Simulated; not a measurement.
Energy landscape near a Na2Se structure

Computed with an electronic-structure code, DFT PBEsol, scalar-relativistic, plane waves, PAW.

Cutoff 420 eV; k points 8×8×8 on the computed 3-atom cell (Γ-centred); Gaussian smearing, width 0.02 eV; no spin polarisation.

Reference cell:

```
Na Se
1.0
     0.00000    3.40450    3.40450
     3.40450    0.00000    3.40450
     3.40450    3.40450    0.00000
Na Se
2 1
Cartesian
  1.7023 1.7023 1.7023
  5.1068 5.1068 5.1068
  0.0000 0.0000 0.0000
```

Each variant moves atoms of this cell by the vectors given, if any (Å), and then applies a symmetric strain (tensor components, Cartesian axes). The reference cell isn't relaxed at this level. Energies are per atom at zero smearing, counted from the lowest variant. Pressure is positive in compression.

1. strain (xx yy zz yz xz xy, %) -0.65 -0.65 -0.65 0.00 0.00 0.00
2. strain (xx yy zz yz xz xy, %) -4.74 -1.30 -1.71 -0.26 -2.45 -3.00; moves: Na1 (-0.035, -0.184, 0.044); Na2 (0.066, 0.040, -0.053); Se3 (-0.031, 0.144, 0.009)
3. strain (xx yy zz yz xz xy, %) 2.09 2.09 2.09 0.00 0.00 0.00
4. strain (xx yy zz yz xz xy, %) -0.34 -0.31 0.08 0.07 0.50 0.16; moves: Na1 (0.033, 0.085, 0.073); Na2 (-0.029, 0.002, 0.110); Se3 (-0.005, -0.087, -0.182)
5. strain (xx yy zz yz xz xy, %) 2.41 1.81 1.87 0.65 -3.00 -0.61; moves: Na1 (0.002, -0.034, 0.022); Na2 (-0.043, 0.048, 0.027); Se3 (0.041, -0.015, -0.049)
6. no strain; moves: Na2 (-0.070, 0.118, 0.060)
7. strain (xx yy zz yz xz xy, %) 4.83 2.92 2.69 0.33 2.00 0.74; moves: Na1 (-0.002, -0.024, 0.025); Na2 (-0.066, 0.019, -0.011); Se3 (0.067, 0.005, -0.015)

Q: Order the variants by energy, lowest first.

A: 1 (0.0 meV/atom), 6 (6.9 meV/atom), 3 (11.7 meV/atom), 5 (20.3 meV/atom), 7 (32.8 meV/atom), 4 (40.5 meV/atom), 2 (70.9 meV/atom).

Q: Order them by pressure, highest first.

A: 2 (2.96 GPa), 4 (0.54 GPa), 1 (0.08 GPa), 6 (-0.30 GPa), 5 (-1.39 GPa), 3 (-1.67 GPa), 7 (-2.21 GPa).

Cost: 7 timed runs behind this (PBEsol single point; inputs of 3 atoms) took 2.9 to 51 s of wall time each (median 36 s), on one thread (processor not recorded). The program was a development build.
